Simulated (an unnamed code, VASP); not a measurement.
TiTe, level by level in two programs

```
Te Ti
1.0
     3.84200    0.00000    0.00000
    -1.92100    3.32727    0.00000
     0.00000    0.00000    6.40300
Te Ti
2 2
Direct
  0.66667 0.33333 0.75000
  0.33333 0.66667 0.25000
  0.00000 0.00000 0.50000
  0.00000 0.00000 0.00000
```

Single points on this cell with VASP 6.6.1 and the unnamed code. Each row is one pair of runs. Alike in all rows: spin: off; k mesh: 8 × 8 × 4; the unnamed code's potentials, cutoff: unnamed-code PAW, 420 eV.

```csv
level,smearing,"VASP's potentials, cutoff","gap on the k mesh at the Fermi level (eV), VASP","gap on the k mesh at the Fermi level (eV), the unnamed code","pressure (GPa), VASP","pressure (GPa), the unnamed code","largest component of the traceless stress (GPa), VASP","largest component of the traceless stress (GPa), the unnamed code"
PBE,"fermi-dirac, width 0.05 eV","VASP PAW PBE potentials, release 64 (Te, Ti_sv), 520 eV",none,none,7.9,7.9,3.90,3.88
LDA,"gaussian, width 0.1 eV","VASP PAW LDA potentials, release 64 (Te_GW, Ti_sv_GW), 550 eV",none,none,0.1,0.6,3.43,3.39
PBEsol,"gaussian, width 0.02 eV","VASP PAW PBE potentials, release 64 (Te, Ti_pv), 520 eV",none,none,3.5,3.4,3.23,3.20
PBEsol,"fermi-dirac, width 0.05 eV","VASP PAW PBE potentials, release 64 (Te, Ti_sv), 520 eV",none,none,3.5,3.4,3.83,3.82
```

Pressure (GPa): the two programs differ by at most 0.54; largest component of the traceless stress (GPa): the two programs differ by at most 0.034.

A gap of «none» marks a metal or a gap that the smearing closes.

Caveats: the PAW data sets were made with another functional, which shifts forces and pressure a little (VASP); the PAW data sets come from PBE, with cores solved anew for the run's functional, which leaves a small shift of forces and pressure (unnamed code).

The runs don't all hold the same shells in valence.

Wall times: PBE single point in the unnamed code, 2.2 s on 2 threads; LDA single point in the unnamed code, 2.6 s on 2 threads; PBEsol single point in the unnamed code (2 runs), 2.8 to 3.7 s each on 1 to 2 threads. They ran on various AMD EPYC, Arm Neoverse and Intel Xeon processors. Each time covers all that its run computed. The hosts were shared with other jobs. The unnamed code was a development build.
